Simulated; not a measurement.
# LaRuSi3 (I4mm): equation of state

An exercise on one series of results from a longer session: the logs are not shown, and one member is left open.

Method: DFT PBE, scalar-relativistic, plane waves, PAW.

### The structure to begin with

The structure is tetragonal, space group I4mm (No. 107). Conventional cell: a = 4.272 Å, b = 4.272 Å, c = 9.992 Å, α = 90.00°, β = 90.00°, γ = 90.00°. La (site symmetry 4mm) has 12 Si at 3.13 to 3.38 Å and 5 Ru at 3.40 to 3.43 Å as nearest neighbours. Around Si (site symmetry 4mm) lie 1 Ru at 2.38 Å and 4 Si at 2.65 Å and 4 La at 3.13 Å. Around Si (site symmetry 2mm) lie 2 Ru at 2.38 Å and 2 Si at 2.65 Å and 4 La at 3.20 to 3.38 Å. Around Ru (site symmetry 4mm) lie 5 Si at 2.38 Å.

Structure file:

```
CELL_PARAMETERS angstrom
-2.13615 2.13615 4.99603
2.13615 -2.13615 4.99603
2.13615 2.13615 -4.99603
ATOMIC_POSITIONS crystal
La 0.99911 0.99911 0.00000
Si 0.41753 0.41753 0.00000
Si 0.26101 0.76101 0.50000
Si 0.76101 0.26101 0.50000
Ru 0.65534 0.65534 0.00000
```

This cell comes from an earlier session at PBE: 18.238 Å³/atom at 0.01 GPa, on a 14×14×14 mesh.

Volume factors to run: 0.980, 1.020, 0.960, 1.040.

The first run:

File input.yaml:

```yaml
crystal:
  lattice:
    - [-2.1218149059, 2.1218149059, 4.9624972363]
    - [2.1218149059, -2.1218149059, 4.9624972363]
    - [2.1218149059, 2.1218149059, -4.9624972363]
  atoms:
    - { symbol: La, position: [0.999106932, 0.999106932, 0.0] }
    - { symbol: Si, position: [0.4175339893, 0.4175339893, 0.0] }
    - { symbol: Si, position: [0.2610105933, 0.7610105933, 0.5] }
    - { symbol: Si, position: [0.7610105933, 0.2610105933, 0.5] }
    - { symbol: Ru, position: [0.6553388821, 0.6553388821, 0.0] }
basis:
  ecutwfc: 420
  ecutrho_ratio: 4
kpoints:
  mp_grid: { grid: [14, 14, 14] }
hamiltonian:
  xc: pbe
scf:
  occupations: { method: gaussian, width: 0.05 }
output:
  forces: true
  stress: true
  eigenvalues: true
relax:
  f_tol: 0.01
  max_steps: 40
  cell: { stress_tol: 0.1, fix: [volume] }
```

Run with:

```sh
$ dft run input.yaml --threads 2 --pin off --max-ram 5120MiB --backend cpu --events-out ev --progress --plain --runs-dir out
```

Among the steps run: At 0.980 of the relaxed volume; Scaling the volume by 1.020; Scaling the volume by 0.960; At 1.040 of the relaxed volume.

One of the session's tables, all rows but one given; the rest of the session is left out.

It belongs to the step «Energy and pressure against volume». 

```
volume (Å³/atom)  energy (meV/atom)  pressure (GPa)
          17.509              11.34            5.18
          17.873                  ?               ?
          18.238               0.00            0.01
          18.603               2.54           -2.18
          18.968               9.80           -4.14
```

Estimate the missing values for volume (Å³/atom) = 17.873.

Worked estimate for «energy (meV/atom)». A straight line through the neighbours (17.509, 11.34) and (18.238, 0.00) gives 11.34 + (0.00 − 11.34) × (17.873 − 17.509) / (18.238 − 17.509) = 5.68; a parabola fitted to 3 rows on both sides gives 2.94.

The run gave: energy (meV/atom): 2.73; pressure (GPa): 2.45. In «energy (meV/atom)» the line misses by +2.95 and the parabola by +0.21.

Wall-clock times with 5 atoms in the input, where recorded: PBE fixed-volume relaxation (4 runs), 2.2 to 2.4 min each; PBE single point, 2.5 min. They ran on 2 threads of Arm Neoverse V2. Each time covers all that its run computed. The hosts were shared, so the times are rough. The program was a development build.
